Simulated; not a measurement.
# NaCrO2 (R-3m): notebook

The runs below take NaCrO2 through single point, equation of state, with PBEsol.

Program: an electronic-structure code. These are calculated values, not measurements. Logs are shortened: lines on timing, memory, paths and dates and some standing lists are left out, and cuts for length are marked.

### 1 The structure

The structure is trigonal, space group R-3m (No. 166). Conventional cell: a = 2.991 Å, b = 2.991 Å, c = 15.762 Å, α = 90.00°, β = 90.00°, γ = 120.00°. Cr (site symmetry -3m) has 6 O at 2.02 Å as nearest neighbours. Around Na (site symmetry -3m) lie 6 O at 2.34 Å. O (site symmetry 3m) is surrounded by 3 Cr at 2.02 Å.

The cell is a database's computed one.

### 2 Single point, PBEsol, collinear spin, ferromagnetic start, 9.56 Å³/atom (volume scaled by 0.94)

input.yaml

```yaml
crystal:
  lattice:
    - [1.4648752138, 0.8457460991, 5.1468535575]
    - [-1.4648752138, 0.8457460991, 5.1468535575]
    - [0.0, -1.691492198, 5.1468535575]
  atoms:
    - { symbol: Cr, position: [0.0, 0.0, 0.0], spin: 3.0 }
    - { symbol: Na, position: [0.5, 0.5, 0.5] }
    - { symbol: O, position: [0.73280372, 0.73280372, 0.73280372] }
    - { symbol: O, position: [0.26719628, 0.26719628, 0.26719628] }
hamiltonian:
  xc: pbesol
  pseudopotentials: { kind: paw }
magnetization:
  spin_polarized: true
kpoints:
  mp_grid: { grid: [10, 10, 10] }
scf:
  occupations: { method: fermi_dirac, width: 0.05 }
output:
  forces: true
  stress: true
  eigenvalues: true
  write_density: true
  write_potential: true
  elf: true
  volumetric_format: npy
```

Potentials or basis: built-in PAW.

Command:

```sh
> dft run input.yaml --threads 2 --pin off --max-ram 5632MiB --backend cpu --events-out ev --progress --plain --runs-dir out
```

What it wrote:

```text
Warning: RAYON_NUM_THREADS=2 ignored (pool sized by the plan → 2); use --threads N
basis.fft_grid_basis auto: the FFT boxes are laid along the combinations [[1, -1, 0], [0, 1, 0], [0, -1, 1]] of the cell's own vectors, 2.930, 5.418 and 2.930 Å long. The dense box has 20×40×20 points. Along the cell's own vectors, as sized, it would have 40×40×40, 4.00 times as many. Of the 12 symmetry operations that the crystal satisfies within crystal.symmetry.tolerance (time reversal apart; of a slab, those that keep its plane) the dense box along the cell's own vectors carries 12, and the one as laid loses 8 of those. basis.fft_grid_basis: typed keeps the cell's own vectors: state it where this run's energies or levels are differenced outside the engine with another run's, or held beside a run that keeps those vectors. Those combinations have planes normal to reciprocal vector 3, as the cell's own vectors have. Each planar average written beside output.write_density, output.write_potential has a row for each plane of the box: 20. The volumetric files lie along those combinations, not along the cell's own vectors: a cube or XSF file states them, and fields.json those of NumPy files.
Engine: dft, x86_64-unknown-linux-gnu
Pseudopotentials: kind: paw
Pseudopotential: Cr, paw, valence charge 14, recommended cutoff 420 eV (normal), Cr.paw
Pseudopotential: Na, paw, valence charge 9, recommended cutoff 420 eV (normal), Na.paw
Pseudopotential: O, paw, valence charge 6, recommended cutoff 420 eV (normal), O.paw
Functional definition: PBEsol
  exchange = pbesol_x
  correlation = pbesol_c
Crystal: 4 atoms, lattice volume = 38.259 Å³
Basis set: ecut = 420 eV, 743 PW (Γ), FFT grids on a1−a2, a2, −a2+a3, exchange–correlation on 40×80×40 points (8 copies of the dense FFT grid, shifted against one another)
Bands: 23, of which v1, the nominal top of the filled ones, is band 18 counted from 1 (17 counted from 0)
Symmetry: 12 space group operations
Space group: R-3m (ITA 166), of the structure as read, at distance tolerance 3.4e-5 Å
Magnetic group: BNS 166.97 (UNI 1327), of the structure as read, at distance tolerance 3.4e-5 Å
k-points: 116 of 1000
Non-local potential: Cr, projectors of the file, l = 0: 3, l = 1: 2, l = 2: 3, l = 3: 1
Non-local potential: Na, projectors of the file, l = 0: 3, l = 1: 2, l = 2: 1
Non-local potential: O, projectors of the file, l = 0: 2, l = 1: 2, l = 2: 1
PAW form: soft (Blöchl's): semilocal exchange-correlation on the pseudo side does not see the compensation charge
PAW frozen core: Cr, regenerated for the run's functional, and the local potential with it (the file was generated under x = pbe(κ = 0.804, μ = 0.2195149727645171), c = pbe(β = 0.06672455060314922))
PAW frozen core: Na, regenerated for the run's functional, and the local potential with it (the file was generated under x = pbe(κ = 0.804, μ = 0.2195149727645171), c = pbe(β = 0.06672455060314922))
PAW frozen core: O, regenerated for the run's functional, and the local potential with it (the file was generated under x = pbe(κ = 0.804, μ = 0.2195149727645171), c = pbe(β = 0.06672455060314922))
PAW one-centre angular grid: Cr, 590 points (default); XC on 64 Gauss nodes
PAW one-centre angular grid: Na, 110 points (default); XC on 64 Gauss nodes
PAW one-centre angular grid: O, 110 points (default); XC on 64 Gauss nodes
Initial density: superposition of atomic densities (chi_scale 0.1, normalization cell, long waves kept (reshape's long-wave potential 0.09 eV rms))
Starting moments: Σ|m| = 3 μB on 1 of 4 sites
Initial wavefunctions: pseudopotential atomic-orbital guess
Functional: x = pbesol(κ = 0.804, μ = 0.12345679012345678), c = pbesol(β = 0.046)
[... 10 lines left out ...]
SCF iter   9: F=—  HF=-5949.231162 eV  |F-HF|=—  |Δ(HF+E_count)|=   9.08e-8  Δρ=7.00e-6 (↑7.00e-6 ↓4.23e-6)  dr2=2.34e-8  dr2_m=3.44e-9  M=3.000 μB ∫|m|=3.028 μB  β_m=0.79  ethr=8.13e-10  ⟨swp⟩=2.0  Hψ=9398  notcnv=0  defer=165
SCF iter  10: F=-5949.231162 eV  HF=-5949.231162 eV  |F-HF|=1.69e-9  |Δ(HF+E_count)|=   7.22e-9  Δρ=1.55e-6 (↑1.55e-6 ↓8.92e-7)  dr2=1.73e-9  dr2_m=1.71e-10  M=3.000 μB ∫|m|=3.028 μB  ethr=6.69e-11  ⟨swp⟩=7.6  Hψ=28744  notcnv=0
SCF 1 converged in 10 iterations: F = -5949.231162 eV  dr2 = 1.73e-9
SCF converged after 10 iterations
Magnetization: 3.0000 μB (19.0000 up, 16.0000 down)
Absolute magnetization: 3.0302 μB (∫|ρ↑−ρ↓|, with the PAW one-centre terms)
Spin contamination: 0.0169 ħ² per cell (⟨S²⟩ above its minimum at these occupations)
Per-site moments (μB) at R_I (Å): [(2.366286815032482, 0.8150379323074344), (0.0007721830339068154, 0.9470064810023214), (0.03678389843896153, 0.8150379323074344), (0.036783898438961744, 0.8150379323074344)]
Free energy (F): -5949.231162 eV
Harris-Foulkes:  -5949.231162 eV  (|F-HF|=1.69e-9)
Internal energy: -5949.231160 eV  (E = F + TS)
E sigma→0 (E₀):  -5949.231161 eV
Entropy (-TS):   -0.000002 eV (-0.001 meV/atom)
Fermi energy:    12.275411 eV
--- Per-component energies (eV) ---
  E_band       = -369.645807
  E_kinetic    = 816.723867
  E_local      = -3220.340984  (includes V_loc(G=0)·N_el)
  E_nonlocal   = 296.331890
  E_hartree    = 1251.698899
  E_xc         = -324.027032
  E_vxc        = -416.037835  (∫ρ·V_xc dr)
  E_paw        = -1726.798004  (= ΣΔE_a)
  E_vpaw       = -349.727773  (= ΣTr[D̂ρ^β])
  E_aug_tail   = 0.005359  (compensation charges beyond the density's cutoff)
  E_ewald      = -3043.110424
  E_core_change = 0.285269  (= ΣΔE_core)
  E_smearing   = -0.000002  (= −TS)
  E_closure    = 0.000000  (closes the sum)
  Σ components = -5949.231162   (vs F -5949.231162, Δ=0.00e0)
--- Forces (eV/Å), atoms counted from 1 ---
  atom   1  Cr     0.00000000    -0.00000000    -0.00000000
  atom   2  Na     0.00000000     0.00000000    -0.00000000
  atom   3  O     -0.00000000     0.00000000     0.20306330
  atom   4  O      0.00000000    -0.00000000    -0.20306330
  max |Σ_I F_I| component: 2.78e-17 eV/Å
--- Stress (GPa, compression-positive) ---
       10.075681       0.000000       0.000000
        0.000000      10.075681      -0.000000
        0.000000      -0.000000       8.387436
  P = ⅓ Tr σ = 9.5129 GPa (95.129 kbar)
--- Band table (eV; the first three rows and the last of 232) ---
  k-point 0 ↑: bands = ["-61.0104", "-39.5497", "-32.5061", "-32.4010", "-32.4010", "-11.7721", "-11.5364", "-11.5364", "-8.4749", "-6.6717", "4.2656", "5.8703", "5.8703", "8.6072", "8.9350", "8.9350", "10.4214", "10.4214", "11.4982", "14.4259", "14.4259", "14.9633", "18.7314"]
  k-point 1 ↑: bands = ["-61.0079", "-39.5465", "-32.5020", "-32.4228", "-32.4058", "-11.7580", "-11.5747", "-11.5427", "-8.3470", "-6.7044", "4.4398", "5.7140", "5.9469", "8.2418", "8.6285", "8.7179", "10.5869", "10.6972", "11.5340", "14.1403", "14.3834", "15.4398", "19.2148"]
  k-point 2 ↑: bands = ["-61.0015", "-39.5381", "-32.4918", "-32.4789", "-32.4182", "-11.7212", "-11.6691", "-11.5592", "-8.0121", "-6.7827", "4.8764", "5.4593", "6.1356", "6.9734", "8.1236", "8.7723", "10.6843", "11.0993", "11.6151", "13.6947", "14.3173", "16.5651", "20.0640"]
  k-point 115 ↓: bands = ["-58.1002", "-39.5503", "-29.6121", "-29.5632", "-29.5632", "-11.8159", "-11.5365", "-11.5365", "-7.9966", "-6.8882", "5.6937", "6.5077", "6.5077", "7.3359", "8.9338", "8.9338", "13.3829", "13.3829", "14.2322", "15.8779", "15.8779", "17.0485", "18.5262"]
```

v_z.tsv:

```text
# z_ang	v_es[eV]	v_tot_up[eV]	v_tot_dn[eV]
# format = dft-planar-average/11
# xc	pbesol
# density_cutoff_ev	1680
# datasets	Cr=:simpson_from_first_knot:soft:shift=-673940	Na=:simpson_from_first_knot:soft:shift=-749619	O=:simpson_from_first_knot:soft:shift=-234619
# lattice	1.464875214	0.845746099	5.146853557
# lattice	-1.464875214	0.845746099	5.146853557
# lattice	0.000000000	-1.691492198	5.146853558
# sites	4
# site	24	0.000000000	0.000000000	0.000000000
# site	11	0.000000000	0.000000000	7.720280336
# site	8	0.000000000	0.000000000	11.314900300
# site	8	0.000000000	0.000000000	4.125660373
0.000000	5.181581e0	-6.850532e0	-6.303226e0
0.270884	4.810615e0	-7.163836e0	-6.605413e0
0.541768	4.264832e0	-7.597396e0	-6.991772e0
0.812652	3.977654e0	-7.775277e0	-7.112884e0
1.083536	3.972922e0	-7.674790e0	-7.003361e0
1.354420	4.234235e0	-7.322219e0	-6.731257e0
[... 12 lines left out ...]
4.875911	4.264832e0	-7.597396e0	-6.991772e0
5.146795	4.810615e0	-7.163836e0	-6.605413e0
```

Wall time 12 s (2 threads of Intel Xeon at 2.70GHz, shared host); peak memory 0.49 GiB.

What came out:

- Free energy: -5949.2312 eV
- Pressure: 9.5 GPa
- Largest force: 0.203 eV/Å
- Band gap on the k mesh: 0.97 eV, indirect (least direct gap 1.18 eV)
- Net moment: 3.00 μB per cell
- Absolute moment: 3.03 μB per cell
- Site moments: Cr +2.37; Na +0.00; O +0.04 μB

Caveat: the pressure holds a Pulay correction of +0.7 GPa for the finite cutoff; a cell with one magnetic atom can't hold antiferromagnetic order, which such compounds often take; the PAW data sets come from PBE, with cores solved anew for the run's functional, which leaves a small shift of forces and pressure.

### 3 Single point, PBEsol, collinear spin, ferromagnetic start, 9.77 Å³/atom (volume scaled by 0.96)

Edit input.yaml of step 2 so:

```diff
@@ -2,5 +2,5 @@
   lattice:
-    - [1.4648752138, 0.8457460991, 5.1468535575]
-    - [-1.4648752138, 0.8457460991, 5.1468535575]
-    - [0.0, -1.691492198, 5.1468535575]
+    - [1.4751915764, 0.8517022538, 5.1831001993]
+    - [-1.4751915764, 0.8517022538, 5.1831001993]
+    - [0.0, -1.7034045074, 5.1831001993]
   atoms:
@@ -23,5 +23 @@
   eigenvalues: true
-  write_density: true
-  write_potential: true
-  elf: true
-  volumetric_format: npy
```

Potentials or basis: built-in PAW.

Command:

```sh
> dft run input.yaml --threads 2 --pin off --max-ram 5632MiB --backend cpu --events-out ev --progress --plain --runs-dir out
```

It took 6.3 s on 2 threads of Intel Xeon at 2.70GHz, shared host; peak memory 0.48 GiB.

It converged, with:

```yaml
Free_energy: -5949.2686 eV
Pressure: 5.3 GPa
Largest_force: 0.010 eV/Å
Band_gap_on_the_k_mesh: 1.04 eV, indirect (least direct gap 1.25 eV)
Net_moment: 3.00 μB per cell
Absolute_moment: 3.04 μB per cell
Site_moments: Cr +2.39; Na +0.00; O +0.03 μB
```

Caveat: the pressure holds a Pulay correction of +0.7 GPa for the finite cutoff; a cell with one magnetic atom can't hold antiferromagnetic order, which such compounds often take; the PAW data sets come from PBE, with cores solved anew for the run's functional, which leaves a small shift of forces and pressure.

### 4 Single point, PBEsol, collinear spin, ferromagnetic start, 9.97 Å³/atom (volume scaled by 0.98)

Edit input.yaml of step 3 so:

```diff
@@ -2,5 +2,5 @@
   lattice:
-    - [1.4751915764, 0.8517022538, 5.1831001993]
-    - [-1.4751915764, 0.8517022538, 5.1831001993]
-    - [0.0, -1.7034045074, 5.1831001993]
+    - [1.4853656329, 0.857576248, 5.2188468475]
+    - [-1.4853656329, 0.857576248, 5.2188468475]
+    - [0.0, -1.7151524959, 5.2188468475]
   atoms:
```

Command:

```sh
> dft run input.yaml --threads 2 --pin off --max-ram 5632MiB --backend cpu --events-out ev --progress --plain --runs-dir out
```

It took 11 s on 2 threads of Intel Xeon at 2.70GHz, shared host; peak memory 0.48 GiB.

Results (log left out):

```yaml
Free_energy: -5949.2855 eV
Pressure: 1.5 GPa
Largest_force: 0.168 eV/Å
Band_gap_on_the_k_mesh: 1.11 eV, indirect (least direct gap 1.32 eV)
Net_moment: 3.00 μB per cell
Absolute_moment: 3.04 μB per cell
Site_moments: Cr +2.40; Na +0.00; O +0.03 μB
```

Caveat: the pressure holds a Pulay correction of +0.7 GPa for the finite cutoff; a cell with one magnetic atom can't hold antiferromagnetic order, which such compounds often take; the PAW data sets come from PBE, with cores solved anew for the run's functional, which leaves a small shift of forces and pressure.

### 5 Single point, PBEsol, collinear spin, ferromagnetic start, 10.18 Å³/atom

Edit input.yaml of step 4 so:

```diff
@@ -2,5 +2,5 @@
   lattice:
-    - [1.4853656329, 0.857576248, 5.2188468475]
-    - [-1.4853656329, 0.857576248, 5.2188468475]
-    - [0.0, -1.7151524959, 5.2188468475]
+    - [1.4954021916, 0.8633708579, 5.2541103959]
+    - [-1.4954021916, 0.8633708579, 5.2541103959]
+    - [0.0, -1.7267417157, 5.2541103959]
   atoms:
```

Command:

```sh
> dft run input.yaml --threads 2 --pin off --max-ram 5632MiB --backend cpu --events-out ev --progress --plain --runs-dir out
```

It took 10 s on 2 threads of Intel Xeon at 2.70GHz, shared host; peak memory 0.48 GiB.

The run converged. Its results:

```yaml
Free_energy: -5949.2840 eV
Pressure: -1.9 GPa
Largest_force: 0.331 eV/Å
Band_gap_on_the_k_mesh: 1.18 eV, indirect (least direct gap 1.39 eV)
Net_moment: 3.00 μB per cell
Absolute_moment: 3.05 μB per cell
Site_moments: Cr +2.42; Na +0.00; O +0.02 μB
```

Caveat: the pressure holds a Pulay correction of +0.7 GPa for the finite cutoff; a cell with one magnetic atom can't hold antiferromagnetic order, which such compounds often take; the PAW data sets come from PBE, with cores solved anew for the run's functional, which leaves a small shift of forces and pressure.

### 6 Single point, PBEsol, collinear spin, ferromagnetic start, 10.38 Å³/atom (volume scaled by 1.02)

Edit input.yaml of step 5 so:

```diff
@@ -2,5 +2,5 @@
   lattice:
-    - [1.4954021916, 0.8633708579, 5.2541103959]
-    - [-1.4954021916, 0.8633708579, 5.2541103959]
-    - [0.0, -1.7267417157, 5.2541103959]
+    - [1.505305806, 0.8690887123, 5.288906843]
+    - [-1.505305806, 0.8690887123, 5.288906843]
+    - [0.0, -1.7381774246, 5.288906843]
   atoms:
```

Potentials or basis: built-in PAW.

Command:

```sh
> dft run input.yaml --threads 2 --pin off --max-ram 5632MiB --backend cpu --events-out ev --progress --plain --runs-dir out
```

Wall time 9.5 s (2 threads of Intel Xeon at 2.70GHz, shared host); peak memory 0.5 GiB.

It converged, with:

```yaml
Free_energy: -5949.2663 eV
Pressure: -5.0 GPa
Largest_force: 0.481 eV/Å
Band_gap_on_the_k_mesh: 1.24 eV, indirect (least direct gap 1.45 eV)
Net_moment: 3.00 μB per cell
Absolute_moment: 3.06 μB per cell
Site_moments: Cr +2.44; Na +0.00; O +0.02 μB
```

Caveat: the pressure holds a Pulay correction of +0.7 GPa for the finite cutoff; a cell with one magnetic atom can't hold antiferromagnetic order, which such compounds often take; the PAW data sets come from PBE, with cores solved anew for the run's functional, which leaves a small shift of forces and pressure.

### 7 Single point, PBEsol, collinear spin, ferromagnetic start, 10.58 Å³/atom (volume scaled by 1.04)

Edit input.yaml of step 6 so:

```diff
@@ -2,5 +2,5 @@
   lattice:
-    - [1.505305806, 0.8690887123, 5.288906843]
-    - [-1.505305806, 0.8690887123, 5.288906843]
-    - [0.0, -1.7381774246, 5.288906843]
+    - [1.5150807929, 0.8747323037, 5.3232513563]
+    - [-1.5150807929, 0.8747323037, 5.3232513563]
+    - [0.0, -1.7494646072, 5.3232513563]
   atoms:
```

Command:

```sh
> dft run input.yaml --threads 2 --pin off --max-ram 5632MiB --backend cpu --events-out ev --progress --plain --runs-dir out
```

It took 13 s on 2 threads of Intel Xeon at 2.70GHz, shared host; peak memory 0.5 GiB.

It converged, with:

```yaml
Free_energy: -5949.2338 eV
Pressure: -7.7 GPa
Largest_force: 0.618 eV/Å
Band_gap_on_the_k_mesh: 1.30 eV, indirect (least direct gap 1.51 eV)
Net_moment: 3.00 μB per cell
Absolute_moment: 3.08 μB per cell
Site_moments: Cr +2.46; Na -0.00; O +0.01 μB
```

Caveat: the pressure holds a Pulay correction of +0.7 GPa for the finite cutoff; a cell with one magnetic atom can't hold antiferromagnetic order, which such compounds often take; the PAW data sets come from PBE, with cores solved anew for the run's functional, which leaves a small shift of forces and pressure.

### 8 Single point, PBEsol, collinear spin, ferromagnetic start, 10.79 Å³/atom (volume scaled by 1.06)

Edit input.yaml of step 7 so:

```diff
@@ -2,5 +2,5 @@
   lattice:
-    - [1.5150807929, 0.8747323037, 5.3232513563]
-    - [-1.5150807929, 0.8747323037, 5.3232513563]
-    - [0.0, -1.7494646072, 5.3232513563]
+    - [1.5247312492, 0.8803039972, 5.3571583301]
+    - [-1.5247312492, 0.8803039972, 5.3571583301]
+    - [0.0, -1.7606079943, 5.3571583301]
   atoms:
```

Command:

```sh
> dft run input.yaml --threads 2 --pin off --max-ram 5632MiB --backend cpu --events-out ev --progress --plain --runs-dir out
```

Run time: 9.9 s. Hardware: 2 threads of Intel Xeon at 2.70GHz, shared host; peak memory 0.5 GiB.

Results (log left out):

```
Free energy            : -5949.1883 eV
Pressure               : -10.2 GPa
Largest force          : 0.744 eV/Å
Band gap on the k mesh : 1.36 eV, indirect (least direct gap 1.48 eV)
Net moment             : 3.00 μB per cell
Absolute moment        : 3.09 μB per cell
Site moments           : Cr +2.48; Na -0.00; O +0.00 μB
```

Caveat: the pressure holds a Pulay correction of +0.6 GPa for the finite cutoff; a cell with one magnetic atom can't hold antiferromagnetic order, which such compounds often take; the PAW data sets come from PBE, with cores solved anew for the run's functional, which leaves a small shift of forces and pressure.

### 9 Equation of state, PBEsol, collinear spin, ferromagnetic start

Potentials or basis: built-in PAW.

No new run: the results of the series are fitted here.

What came out:

- Equilibrium volume: 10.06 Å³/atom
- Bulk modulus at fixed shape and positions: 170 GPa
- Pressure derivative of the bulk modulus: 4.5

Energy against volume, from the lowest point:
```tsv
volume (Å³/atom)	energy (meV/atom)
9.565	13.57
9.768	4.22
9.972	0.00
10.175	0.36
10.379	4.80
10.582	12.90
10.786	24.28
```

Caveat: the cell was scaled at fixed shape and fractional positions, which overstates the stiffness of a crystal with free parameters, most of all of layers and chains.
